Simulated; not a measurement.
# Sr₂Zn₃Te₂P₂O₁₄: Coordination and 67Zn quadrupole coupling

Cell: a Materials Project structure (computed, not necessarily an observed phase), atoms as given.

Space group P2_1/c (No. 14); a = 5.2955, b = 7.9798, c = 15.5320 Å, β = 90.32°.

| site | Wyckoff | site symmetry | x | y | z |
| --- | --- | --- | --- | --- | --- |
| Sr | 4e | 1 | 0.5012 | 0.4483 | 0.2030 |
| Zn5 | 4e | 1 | 0.9915 | 0.1076 | 0.1172 |
| Zn9 | 2c | -1 | 0.0000 | 0.5000 | 0.0000 |
| Te | 4e | 1 | 0.5143 | 0.2282 | 0.9923 |
| P | 4e | 1 | 0.9536 | 0.2351 | 0.3073 |
| O19 | 4e | 1 | 0.8004 | 0.1828 | 0.2238 |
| O23 | 4e | 1 | 0.2528 | 0.2603 | 0.0753 |
| O27 | 4e | 1 | 0.7052 | 0.3982 | 0.0537 |
| O31 | 4e | 1 | 0.8422 | 0.4102 | 0.3305 |
| O35 | 4e | 1 | 0.8821 | 0.1067 | 0.3778 |
| O39 | 4e | 1 | 0.2399 | 0.2382 | 0.2900 |
| O43 | 4e | 1 | 0.7115 | 0.0489 | 0.0399 |

One atom of each set is listed.

Computed with an electronic-structure code: DFT, PBE, plane waves and PAW, scalar-relativistic, 420 eV cutoff, Γ-centred 4×3×2 k-points, Fermi–Dirac smearing 0.02 eV.

Q(67Zn) = 122.0 mb.

Question: Order the Zn environments from the weakest to the strongest quadrupole coupling.
A. Zn5: 4 O at 1.96–2.04 Å; also 3 O at 2.94–3.17 Å
B. Zn9: 4 O at 1.95–2.17 Å; also 2 O at 2.61 Å

Answer: A (12.2 MHz, η = 0.28), B (33.7 MHz, η = 0.97).

Like point charges on the first shell alone (each adding as 1/d³) would give the same order.

Run time: the run behind this (46 atoms in its input) took 7.4 min of wall time on one thread of Intel Xeon at 2.5 GHz (Skylake/Cascade Lake), with a peak memory of 1.9 GiB. Launch command: `dft run input.yaml --threads 1 --pin off --max-ram 3072MiB --backend cpu --events-out ev --progress --plain --runs-dir out`. The host was shared with other jobs. The program was a development build.
